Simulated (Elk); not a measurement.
Runs of Elk 11.2.3 (patched build) on Ta2C. The structure is trigonal, space group P-3m1 (No. 164). Conventional cell: a = 3.106 Å, b = 3.106 Å, c = 4.946 Å, α = 90.00°, β = 90.00°, γ = 120.00°. Ta (site symmetry 3m) has 3 C at 2.18 Å as nearest neighbours. C (site symmetry -3m) is surrounded by 6 Ta at 2.18 Å. 

```tsv
level	V0 of scaled cells (Å³/atom)	B0 (GPa)
PBEsol+D4	(a)	292
PBEsol+D3	13.40	(b)
PBEsol+D3(BJ)	13.33	302
PBEsol	13.63	288
```

Alike in all rows: task equation of state; potentials or basis APW+lo converged; no spin polarisation; cell as given; k mesh 8 × 8 × 5; smearing fermi-dirac 0.05 eV; rgkmax 10.

Q: Fill in the values left out.

A: (a) 13.54; (b) 297.

Caveats: the cell was scaled at fixed shape and fractional positions, which overstates the stiffness of a crystal with free parameters, most of all of layers and chains.

Time and hardware: the PBEsol+D4 equation of state behind this (3 atoms in its input) took 16 min of wall time on 4 threads of Arm Neoverse V1. The host was shared with other jobs.
